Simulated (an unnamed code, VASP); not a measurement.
**SrTe in VASP and in the unnamed code**

```
Sr Te
1.0
     4.08792    0.00000    0.00000
     0.00000    4.08792    0.00000
     0.00000    0.00000    4.08792
Sr Te
1 1
Direct
  0.00000 0.00000 0.00000
  0.50000 0.50000 0.50000
```

The cell comes from a database or a generator and needn't be the stable form of this composition.

Alike in both runs: task single point; functional PBE; k mesh 10 × 10 × 10; occupations gaussian, width 0.05 eV; no spin polarisation.

```csv
,VASP,unnamed code
version,VASP 6.6.1,unnamed code
potentials or method,"VASP PAW PBE potentials, release 64 (Sr_sv, Te)","scalar-relativistic, plane waves, PAW"
plane-wave cutoff (eV),520,420
valence electrons in the cell,16,26
```

```tsv
	VASP	unnamed code	unnamed code less VASP
gap on the k mesh at the Fermi level (eV)	0.47	0.49	+0.018
least direct gap on the mesh (eV)	0.47	0.49	+0.018
pressure (GPa)	0.0	-0.1	-0.13
```

With one functional, cell and mesh, what is left measures potentials, basis and numerics. The two sets of potentials don't hold the same shells in valence.

Caveats: spin-orbit coupling is left out, which moves the levels of the heavy elements. A k mesh can miss the band edges.
